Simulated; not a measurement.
Crystal: Ta2O5.

```xyz
7
Lattice="3.6770 0.0000 0.0000 0.0000 3.8970 0.0000 0.0000 0.0000 6.2170" Properties=species:S:1:pos:R:3 pbc="T T T"
Ta    0.0000    0.0000    0.0000
Ta    1.8385    0.0000    3.1085
O     0.0000    1.9485    0.0000
O     1.8385    0.0000    0.0000
O     1.8385    1.9485    3.1085
O     0.0000    0.0000    4.2338
O     0.0000    0.0000    1.9832
```

Base run:

```yaml
Program: an electronic-structure code
Functional: r2SCAN
Potentials_or_basis: built-in PAW
Cutoff: 500 eV
Density_cutoff: 2000 eV
k_mesh: 7 × 7 × 5
Occupations: fermi-dirac, width 0.05 eV
Spin: spin-orbit coupling, no magnetisation
```

Its results: band gap on the k mesh 0.51 eV, indirect (least direct gap 0.83 eV); pressure 2.5 GPa; largest force 0.777 eV/Å.

Question: The run is repeated on the same cell with these changes: functional from r2SCAN to PBEsol; cutoff from 500 eV to 420 eV; density cutoff from 2000 eV to 1680 eV. What comes out?

Answer: Band gap on the k mesh 0.24 eV, indirect (least direct gap 0.51 eV); pressure 2.3 GPa; largest force 0.817 eV/Å.

r2SCAN gives the wider gap, since meta-GGAs in the generalised Kohn-Sham scheme recover part of the derivative discontinuity.

Caveats: the k mesh misses the band edges, so the gap on the mesh is wider than the one along the path; the PAW data sets come from PBE, with cores solved anew for the run's functional, which leaves a small shift of forces and pressure.

Not every run made on this cell is shown here.

Wall times with 7 atoms in the input: r2SCAN band structure with spin-orbit coupling, 93 s; PBEsol band structure with spin-orbit coupling, 97 s. They ran on 4 threads of Arm Neoverse V2. Launch command: `dft run input.yaml --threads 4 --pin off --max-ram 11264MiB --backend cpu --events-out ev --progress --plain --runs-dir out`. Each time covers all that its run computed. The hosts were shared, so the times are rough. The program was a development build.
